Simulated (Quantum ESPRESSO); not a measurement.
A run of Quantum ESPRESSO 7.5:

The input pw.in:

```
&CONTROL
  calculation = 'scf'
  prefix = 'pwscf'
  outdir = './tmp'
  pseudo_dir = './pseudo'
  tprnfor = .true.
  tstress = .true.
  disk_io = 'nowf'
/
&SYSTEM
  ibrav = 0
  nat = 5
  ntyp = 3
  ecutwfc = 60
  ecutrho = 480
  nbnd = 28
  occupations = 'smearing'
  smearing = 'fd'
  degauss = 0.00367493
/
&ELECTRONS
  conv_thr = 1d-09
  electron_maxstep = 120
  mixing_beta = 0.5
/
ATOMIC_SPECIES
Nb    92.9064 Nb.pbe-spn-kjpaw_psl.0.3.0.UPF
K     39.0983 K.pbe-spn-kjpaw_psl.1.0.0.UPF
O     15.9990 O.pbe-n-kjpaw_psl.0.1.UPF
CELL_PARAMETERS angstrom
   3.9960000000    0.0000000000    0.0000000000
   0.0000000000    3.9960000000    0.0000000000
   0.0000000000    0.0000000000    4.0630000000
ATOMIC_POSITIONS crystal
Nb     0.5081630000    0.4908130000    0.4880280000
K     -0.0203830000   -0.0054970000    0.0128290000
O     -0.0013110000    0.4996860000    0.5408660000
O      0.4968310000    0.0063390000    0.5330200000
O      0.5010320000    0.4964020000    0.0478820000
K_POINTS automatic
7 7 7 0 0 0
```

Potentials or basis: SSSP 1.3 efficiency PBE.

The run is started by

```console
$ OMP_NUM_THREADS=1 pw.x -in pw.in > pw.out
```

Hardware: 1 thread of Intel(R) Xeon(R) Platinum 8559C (Emerald Rapids), on a shared host.

Q: How long does it take, and how much memory?

A: Wall time 3.6 min on 1 thread of Intel(R) Xeon(R) Platinum 8559C (Emerald Rapids), with other jobs on the host, peak memory 0.57 GiB. Counts: scf iterations 12, k pools 1, bands 28, k points 172, g dense 77837.
